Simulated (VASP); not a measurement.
A run of VASP 6.6.1:

Contents of INCAR:

```
SYSTEM = RbH
PREC = Accurate ; ENCUT = 520
EDIFF = 1E-6 ; ISMEAR = 0
SIGMA = 0.02 ; LREAL = .FALSE.
LASPH = .TRUE. ; NELM = 100
ALGO = Normal ; ISIF = 2
LWAVE = .FALSE. ; LCHARG = .FALSE.
GGA = PE ; NBANDS = 12
```

KPOINTS

```
regular mesh
0
G
  8 8 8
  0 0 0
```

POSCAR

```
RbH
1.0
    0.0000000000      3.0221879147      3.0221879147
    3.0221879147      0.0000000000      3.0221879147
    3.0221879147      3.0221879147      0.0000000000
Rb H
1 1
Direct
    0.0000000000      0.0000000000      0.0000000000
    0.5000000000      0.5000000000      0.5000000000
```

Potentials or basis: VASP PAW PBE potentials, release 64 (Rb_sv, H).

Run with:

```console
$ cat potpaw_PBE.64/Rb_sv/POTCAR potpaw_PBE.64/H/POTCAR > POTCAR
$ mpirun -np 1 vasp_std > vasp.out
```

Hardware: 1 thread of Intel(R) Xeon(R) 6975P-C (Granite Rapids), with other jobs on the host.

Task: Estimate the wall time of this run.

Result: Run time: 6.7 s on 1 thread of Intel(R) Xeon(R) 6975P-C (Granite Rapids) (shared host), peak memory 0.17 GiB. Counts: scf iterations 13, k points 29.
